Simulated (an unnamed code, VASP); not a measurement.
CdO (Monteponite): VASP beside the unnamed code

The input INCAR:

```
PREC = Accurate ; ENCUT = 600
EDIFF = 1E-7 ; ISMEAR = -1
SIGMA = 0.05 ; LREAL = False
LASPH = True ; NELM = 100
ALGO = Normal ; ISIF = 3
LWAVE = False ; LCHARG = False
GGA = RP ; IBRION = 2
NSW = 40 ; EDIFFG = -0.02
```

Contents of KPOINTS:

```
regular mesh
0
Gamma
  10 10 10
```

POSCAR

```
CdO
1.0
    0.0000000000      2.3495000000      2.3495000000
    2.3495000000      0.0000000000      2.3495000000
    2.3495000000      2.3495000000      0.0000000000
Cd O
1 1
Direct
    0.0000000000      0.0000000000      0.0000000000
    0.5000000000      0.5000000000      0.5000000000
```

input.yaml

```yaml
crystal:
  lattice:
    - [0.0, 2.3495, 2.3495]
    - [2.3495, 0.0, 2.3495]
    - [2.3495, 2.3495, 0.0]
  atoms:
    - { symbol: Cd, position: [0.0, 0.0, 0.0] }
    - { symbol: O, position: [0.5, 0.5, 0.5] }
hamiltonian:
  xc: rpbe
  pseudopotentials: { kind: paw }
kpoints:
  mp_grid: { grid: [10, 10, 10] }
scf:
  occupations: { method: fermi_dirac, width: 0.05 }
output:
  forces: true
  stress: true
relax:
  f_tol: 0.01
  max_steps: 40
  cell: { stress_tol: 0.05 }
```

Alike in both runs: task relaxation of cell and atoms; functional RPBE; k mesh 10 × 10 × 10; occupations fermi-dirac, width 0.05 eV; no spin polarisation.

|  | VASP | unnamed code |
| --- | --- | --- |
| version | VASP 6.6.1 | unnamed code |
| potentials or method | VASP PAW PBE potentials, release 64 (Cd, O) | unnamed-code PAW |
| plane-wave cutoff (eV) | 600 | 420 |
| valence electrons in the cell | 18 | 26 |

|  | VASP | unnamed code | unnamed code less VASP |
| --- | --- | --- | --- |
| relaxed volume (Å³/atom) | 14.14 | 14.03 | -0.113 |
| relaxed cell length with the largest relative difference (Å) | 3.420 | 3.411 | -0.0091 |
| energy change over the relaxation (meV/atom) | -40 | -33 | +7.3 |

The two sets of potentials don't hold the same shells in valence.

Caveats: the PAW data sets were made with another functional, which shifts forces and pressure a little (VASP); the plane-wave basis is chosen anew once the cell has moved, so the energies of steps on either side of that aren't comparable (unnamed code); the pressure holds a Pulay correction of +0.4 GPa for the finite cutoff (unnamed code); the PAW data sets come from PBE, with cores solved anew for the run's functional, which leaves a small shift of forces and pressure (unnamed code). RPBE and its kin give volumes clearly too large for solids. Zero-point motion and thermal expansion aren't in these numbers.

How long it took:

- unnamed code: 4.5 s of wall time on 2 threads of an Arm Neoverse V1, started by `dft run input.yaml --threads 2 --pin off --max-ram 5632MiB --backend cpu --events-out ev --progress --plain --runs-dir out`.

Each run was timed once on a shared host, so it is rough. The unnamed code's time covers its whole relaxation, of 7 steps. The unnamed code was a development build.
